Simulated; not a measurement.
HCN on a (111) slab of Rh (Fm-3m (No. 225)), 3 planes, outer planes Rh (top) and Rh (bottom), 1 a cell of 24.9 Å², relaxed and still whole (its atoms last):

```xyz
15
Lattice="5.3648 0.0000 0.0000 -2.6824 4.6460 0.0000 0.0000 0.0000 22.3803" Properties=species:S:1:pos:R:3 pbc="T T T"
Rh    1.3412    0.7743    8.0000
Rh    0.0000    3.0974    8.0000
Rh    4.0236    0.7743    8.0000
Rh    2.6824    3.0974    8.0000
Rh    2.6938    1.5564   10.1736
Rh    1.3343    3.8696   10.1254
Rh   -0.0174    1.5538   10.1730
Rh   -1.3465    3.8569   10.1620
Rh   -1.3561    2.3171   12.4896
Rh   -0.0149   -0.0172   12.2716
Rh    1.3280    2.3215   12.2832
Rh    2.6739   -0.0136   12.2783
C    -0.9978    1.7617   14.4678
N    -1.6645    2.7660   14.6051
H    -0.4742    0.9819   15.0169
```

The calculation used DFT PBE+D3(BJ), scalar-relativistic, plane waves, PAW. Settings: cutoff 420 eV, Γ-centred mesh 4×4×1 on the computed 15-atom cell, Gaussian smearing of 0.10 eV; no spin polarisation. A dipole correction removes the field between periodic images along c.

It binds with 0.76 eV a molecule against the clean slab and the free molecule (no zero-point or thermal terms); its shortest contact is C–Rh 2.09 Å. Take first-order desorption with no barrier to adsorption, no reaction on the face and an assumed prefactor of 10^13 s⁻¹.

(1) How long does a molecule stay at 400 K?

(2) Where does its peak lie in a desorption experiment heated at 1 K/s?

(3) Is this physisorption or chemisorption?

The molecule may also break up before it leaves, which wasn't tried.

Answers

(1) τ = ν⁻¹·exp(E/k_BT) with k_BT = 0.0345 eV: E/k_BT = 22.0, so τ ≈ 4×10^-4 s. At about one hit a site a second (10⁻⁶ mbar) the coverage is near τ × 1 s⁻¹, so a layer needs roughly 3×10^-3 mbar.

(2) The peak obeys E/(k_B·T_p²) = (ν/β)·exp(−E/k_BT_p). Solving gives T_p ≈ 275 K (E/k_BT_p = 32.1). An error of 0.1 eV in E moves it by about 36 K, and larger molecules have larger prefactors, which lowers it.

(3) The tightest contact, C–Rh 2.09 Å, is 0.96 times the sum of covalent radii, and deformation and lateral interaction add up to +0.47 eV. This is chemisorption.

Wall time of the runs, where recorded: PBE+D3(BJ) cell relaxation, 2.8 s; PBE+D3(BJ) single point (3 runs, 3 to 15 atoms), 1.8 to 21 s each; PBE+D3(BJ) relaxation (5 runs, 3 to 15 atoms), 8.6 s to 16 min each. They ran on 4 threads of various Arm Neoverse and Intel Xeon processors. Launch command of the longest: `dft run input.yaml --threads 4 --pin off --max-ram 10240MiB --backend cpu --events-out ev --progress --plain --runs-dir out`. Each time covers all that its run computed. The hosts were shared with other jobs. The program was a development build.
